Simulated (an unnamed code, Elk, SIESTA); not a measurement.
**ScF3: 3 runs at one level of theory**

```
Sc F
1.0
     4.01245    0.00000    0.00000
     0.00000    4.01245    0.00000
     0.00000    0.00000    4.01245
Sc F
1 3
Direct
  0.00000 0.00000 0.00000
  0.00000 0.00000 0.50000
  0.00000 0.50000 0.00000
  0.50000 0.00000 0.00000
```

Alike in all runs: task equation of state; functional PBEsol; k mesh 7 × 7 × 7; occupations fermi-dirac, width 0.05 eV; no spin polarisation; no spin-orbit coupling.

```tsv
program and potentials	plane-wave cutoff (eV)	notes	equilibrium volume (Å³/atom)	bulk modulus (GPa)
SIESTA, files PseudoDojo sr-pbesol-0.4.1-standard, DZP (energy shift 0.003 Ry; two zetas on semicore shells)	-	atomic basis	16.47	93.8
Elk, all-electron APW+lo, large basis	-	-	16.25	96.3
unnamed code, all-electron LAPW, scalar-relativistic	-	-	16.25	96.3
```

The equilibrium volume spans 16.25 (unnamed code, all-electron LAPW, scalar-relativistic) to 16.47 Å³/atom (SIESTA, files PseudoDojo sr-pbesol-0.4.1-standard, DZP (energy shift 0.003 Ry; two zetas on semicore shells)), with all-electron results at 16.25. The bulk modulus spans 93.8 (SIESTA, files PseudoDojo sr-pbesol-0.4.1-standard, DZP (energy shift 0.003 Ry; two zetas on semicore shells)) to 96.3 GPa (unnamed code, all-electron LAPW, scalar-relativistic), with all-electron results at 96.3. Rows in atomic bases carry the error of their basis and grid, which can be large.

The functional is the same throughout but for its coding, so the spread measures potentials, basis and numerics; runs on potential files found faulty are left out.

Wall-clock with 4 atoms in the input: PBEsol equation of state in the unnamed code, 58 s on 2 threads of Arm Neoverse V1. Time covers all that its run computed. The hosts were shared, and the unnamed code was a development build.
